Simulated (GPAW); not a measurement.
Runs of GPAW 26.7.0 on GaSe. The structure is hexagonal, space group P6_3/mmc (No. 194). Conventional cell: a = 3.742 Å, b = 3.742 Å, c = 15.919 Å, α = 90.00°, β = 90.00°, γ = 120.00°. Se (site symmetry 3m) is surrounded by 3 Ga at 2.48 Å. Ga (site symmetry 3m) is surrounded by 1 Ga at 2.32 Å and 3 Se at 2.48 Å. 

```tsv
task	level	potentials or basis	band path	band points	gap on the mesh (eV)	pressure (GPa)	V0 of scaled cells (Å³/atom)	B0 (GPa)	largest force (eV/Å)
equation of state	LDA	the program's PAW data sets (release 1.2.1) made for this functional, pw	-	-	-	-	23.67	67	-
band structure	PBE	GPAW PAW data sets (gpaw-data 1.2.1), pw	GMKGALHA,LM,KH	80	(a)	3.6	-	-	1.27
equation of state	PBEsol	PAW data sets generated in the run's folder for this functional, pw	-	-	-	-	24.41	(b)	-
band structure	PBEsol	PAW data sets generated in the run's folder for this functional, pw	GMKGALHA,LM,KH	80	1.14	0.7	-	-	1.26
```

Alike in all rows: no spin polarisation; cell as given; k mesh 7 × 7 × 2; cutoff (eV) 600; smearing fermi-dirac 0.05 eV.

Task: Fill in the values left out.

Result: (a) 1.24; (b) 62.

Caveats: this functional lacks dispersion, which binds the layers, so the pressure and a relaxed spacing across them are unreliable (some runs); the cell was scaled at fixed shape and fractional positions, which overstates the stiffness of a crystal with free parameters, most of all of layers and chains (some runs); forces of over 1 eV/Å show positions far from the minimum, so gaps and moduli don't describe the material at rest (some runs).

A k mesh can miss the band edges, and the runs leave out spin-orbit coupling on Ga, Se.

Wall-clock times with 8 atoms in the input: PBEsol band structure, 7.1 min; PBE band structure, 7.1 min; LDA equation of state, 9.1 min; PBEsol equation of state, 9.3 min. They ran on one thread of Arm Neoverse V2. Each time covers all that its run computed. The hosts were shared, so the times are rough.
